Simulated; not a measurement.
# TaP: equation of state

One table from this session's results is given with a row withheld; the runs are named, their logs left out.

Program: an electronic-structure code. Level of theory: DFT PBEsol, scalar-relativistic. These are calculated values, not measurements.

3 further runs of the same task are left out: 3 that didn't finish. Runs told in other sessions of the task aren't counted.

### The system as given

The structure is tetragonal, space group I4_1/amd (No. 141). The conventional cell has a = 3.330 Å, b = 3.330 Å, c = 11.390 Å, α = 90.00°, β = 90.00°, γ = 90.00°. Ta (site symmetry -4m2) has 4 P at 2.35 Å in its first shell of neighbours. P (site symmetry -4m2) has 4 Ta at 2.35 Å in its first shell of neighbours.

Coordinates:

```
Ta P
1.0
    -1.66500    1.66500    5.69500
     1.66500   -1.66500    5.69500
     1.66500    1.66500   -5.69500
Ta P
2 2
Direct
  0.00000 0.00000 0.00000
  0.75000 0.25000 0.50000
  0.50000 0.50000 0.00000
  0.25000 0.75000 0.50000
```

Atoms are numbered in the order of the input: Ta1, Ta2, P3, P4.

The first run:

The input, input.yaml:

```yaml
crystal:
  lattice:
    - [-1.6424972415, 1.6424972415, 5.6180311053]
    - [1.6424972415, -1.6424972415, 5.6180311053]
    - [1.6424972415, 1.6424972415, -5.6180311053]
  atoms:
    - { symbol: Ta, position: [0.0, 0.0, 0.0] }
    - { symbol: Ta, position: [0.75, 0.25, 0.5] }
    - { symbol: P, position: [0.5, 0.5, 0.0] }
    - { symbol: P, position: [0.25, 0.75, 0.5] }
kpoints:
  mp_grid: { grid: [17, 17, 17] }
  band_path:
    path:
      - [0.0, 0.0, 0.0]
      - [0.0, 0.0, 0.5]
      - [0.25, 0.25, 0.25]
      - [0.0, 0.5, 0.0]
      - [0.0, 0.0, 0.0]
      - [0.5, 0.5, -0.5]
      - [0.2713688439, 0.7286311561, -0.2713688439]
      - [-0.2713688439, 0.2713688439, 0.2713688439]
      - [0.0, 0.0, 0.0]
    npoints: 5
scf:
  occupations: { method: fermi_dirac, width: 0.05 }
hamiltonian:
  xc: pbesol
  pseudopotentials: { kind: all_electron, lapw: { basis_error: 0.001 } }
output:
  forces: true
  stress: true
  eigenvalues: true
```

Run with:

```bash
dft run input.yaml --threads 1 --pin off --max-ram 4096MiB --backend cpu --events-out ev --progress --plain --runs-dir out
```

Steps of the session up to this table: Volume × 0.96, LAPW; Volume × 0.96, PAW; Volume × 0.99, LAPW; Volume × 0.99, PAW; Volume × 1.02, LAPW; Volume × 1.02, PAW; Volume × 1.06, LAPW; Volume × 1.06, PAW.

One of the session's tables, all rows but one given; the rest of the session is left out.

It belongs to the step «The equation of state». 

```
method  volume (Å³/atom)  F above the lowest (meV/atom)  pressure (GPa)
  LAPW            15.156                          102.7           21.98
  LAPW            15.630                           49.1           14.46
  LAPW            16.104                           16.3            7.94
  LAPW            16.735                            0.0            0.56
   PAW            15.156                          105.9           22.46
   PAW            15.630                              ?               ?
   PAW            16.104                           17.2            8.21
   PAW            16.735                            0.0            0.74
```

Q: Estimate the row for PAW, 15.630 from the others.

The run gave: F above the lowest (meV/atom): 51.0; pressure (GPa): 14.83. In the column «F above the lowest (meV/atom)» it lies between LAPW, 15.630 (49.1) and LAPW, 15.156 (102.7).

To keep in mind: Warnings in the runs' records: gradients without spin orbit.

Cost: 8 timed runs behind this (inputs of 4 atoms) took 43 s to 11 min of wall time each (median 6.1 min), on one thread of Arm Neoverse V1. The hosts were shared, so the times are rough. The program was a development build.
